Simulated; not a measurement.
TiO2: the effect of functional

Crystal: TiO2.

```xyz
9
Lattice="2.9683 0.0000 0.0000 0.0002 4.7076 0.0000 1.4836 0.2424 7.0835" Properties=species:S:1:pos:R:3 pbc="T T T"
Ti    0.0111    0.0020    0.0050
Ti    1.4933    2.3377    2.2452
Ti    2.9797    2.6161    4.8486
O     1.4969    0.9041    0.9105
O     2.9795    1.5111    3.2009
O     1.4967    1.6498    5.7110
O     2.9804    3.3042    1.3825
O     1.4963    3.4427    3.8925
O     2.9811    4.0496    6.1826
```

The cell comes from a database or a generator and needn't be the stable form of this composition.

Alike in all runs:

```yaml
Program: an electronic-structure code
Task: band structure
Potentials_or_basis: all-electron LAPW, scalar-relativistic
Basis_error_allowed: 0.002 eV/atom
k_mesh: 9 × 6 × 4
Occupations: fermi-dirac, width 0.05 eV
Spin: no spin polarisation
```

| functional | cutoff | gap on the mesh (eV) | pressure (GPa) | largest force (eV/Å) |
| --- | --- | --- | --- | --- |
| LDA | 379 eV (chosen from the basis error) | 2.18 | -8.5 | 0.49 |
| PBEsol | 380 eV (chosen from the basis error) | 2.23 | -2.9 | 0.19 |
| r2SCAN | 379 eV (chosen from the basis error) | ? | ? | ? |

Question: What does the run with functional r2SCAN give?

Answer: gap on the mesh 2.61 eV; pressure -1.3 GPa; largest force 0.15 eV/Å.

Wall-clock times with 9 atoms in the input: r2SCAN band structure, 99 s; PBEsol band structure, 1.8 min; LDA band structure, 1.8 min. They ran on 8 threads of Intel Xeon Platinum 8259CL (Skylake/Cascade Lake). Each time covers all that its run computed. The hosts were shared, so the times are rough. The program was a development build.
